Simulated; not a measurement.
# CuPt: the effect of functional

CuPt:

```xyz
2
Lattice="1.3713 0.7917 4.2726 -1.3713 0.7917 4.2726 0.0000 -1.5835 4.2726" Properties=species:S:1:pos:R:3 pbc="T T T"
Pt    0.0000    0.0000    6.4088
Cu    0.0000    0.0000    0.0000
```

The cell comes from a database or a generator and needn't be the stable form of this composition.

The cell isn't the ideal one: volume scaled by 1.02.

Alike in all runs:

```yaml
Program: an electronic-structure code
Task: single point
Potentials_or_basis: all-electron LAPW, scalar-relativistic
Cutoff: 283 eV (chosen from the basis error)
Basis_error_allowed: 0.001 eV/atom
k_mesh: 11 × 11 × 11
Occupations: fermi-dirac, width 0.05 eV
Spin: no spin polarisation
```

```csv
functional,pressure (GPa)
LDA,-13.3
PBEsol,-7.8
r2SCAN,?
```

**Question.** What does the run with functional r2SCAN give?

**Answer.** Pressure -4.4 GPa.

Time and hardware: 3 timed runs behind this (inputs of 2 atoms) needed 55 to 80 s of wall time each, on one thread of Intel Xeon at 2.7 GHz. The hosts were shared, so the times are rough. The program was a development build.
